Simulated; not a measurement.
## Structures of CsTl: which is lowest?

Plane-wave DFT with scalar-relativistic PAW potentials, cutoff 420 eV, Γ-centred meshes chosen by cell and gap, Gaussian smearing with energies taken to zero width. Every cell was relaxed (cell and atoms) in a run of its own, within the symmetry of its start. Functional: PBEsol.

Relaxed structures (starts from databases or built by putting these elements on another compound's sites):
A. Fd-3m, 4 atoms in the computed cell, a = 8.504 Å; sites (symmetry × multiplicity) Cs -43m × 8, Tl -43m × 8; start: built
B. Pm-3m, 2 atoms in the computed cell, a = 4.458 Å; sites (symmetry × multiplicity) Cs m-3m × 1, Tl m-3m × 1; start: built

Problem. Rank them by energy. Could pressure change the order?

Solution.
| structure | group | E − E(lowest) (meV/atom) | V (Å³/atom) | gap on mesh (eV) |
| --- | --- | --- | --- | --- |
| A | Fd-3m | 0.0 | 38.44 | 0.00 |
| B | Pm-3m | 138 | 44.29 | 0.00 |

A is lowest, 138 meV/atom under B. The lowest is also the densest of these, so pressure wouldn't bring one of the others in at first order. Other structures may lie lower than all of these, and vibrations aren't counted.

Spin-orbit coupling is left out, which matters for the bands of heavy elements. For Tl, Pb and Bi spin-orbit coupling shifts energies too.

Timing: of two timed runs behind this (PBEsol cell relaxation; inputs of 2 to 4 atoms), the shorter took 20 s of wall time and the longer 47 s, on one thread of Arm Neoverse V1 (where recorded). Launch command of the longer: `dft run input.yaml --threads 1 --pin off --max-ram 2560MiB --backend cpu --events-out ev --progress --plain --runs-dir out`. Some hosts were shared, so the times are rough. The program was a development build.
